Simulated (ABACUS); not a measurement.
YN in ABACUS: the effect of functional

Crystal: YN.

```xyz
2
Lattice="-2.6302 0.0000 2.6302 0.0000 2.6302 2.6302 -2.6302 2.6302 0.0000" Properties=species:S:1:pos:R:3 pbc="T T T"
Y     0.0000    0.0000    0.0000
N    -3.9453    3.9453    3.9453
```

The cell comes from a database or a generator and needn't be the stable form of this composition.

The cell isn't the ideal one: volume scaled by 0.98.

Alike in all runs:

```yaml
Program: ABACUS 3.10.1
Task: equation of state
Potentials_or_basis: SG15 ONCV 1.2 PBE
Cutoff: 1143 eV
Density_cutoff: 4572 eV
Basis: plane waves
k_mesh: 6 × 6 × 6
Occupations: fermi-dirac, width 0.05 eV
Spin: no spin polarisation
```

Problem. One run gave: gap on the mesh 1.97 eV; pressure -1.7 GPa. Which functional did it use?
A. SCAN
B. PBEsol
C. LDA
D. r2SCAN

Solution. B.

| functional | gap on the mesh (eV) | pressure (GPa) |
| --- | --- | --- |
| LDA | 1.91 | -3.5 |
| PBEsol | 1.97 | -1.7 |
| r2SCAN | 2.45 | 0.4 |
| SCAN | 2.40 | 0.4 |

Caveats: the potentials were made for another functional, which shifts forces and pressure.

A k mesh can miss the band edges.

Runs at the PBE level aren't shown here.

Wall time of the runs with 2 atoms in the input: LDA equation of state, 3.2 s; PBEsol equation of state, 3.9 s; r2SCAN equation of state, 11 s; SCAN equation of state, 12 s. They ran on 4 MPI ranks of Intel Xeon Platinum 8488C (Sapphire Rapids). The times give a sense of scale, and aren't a controlled comparison. The hosts were shared, so the times are rough.
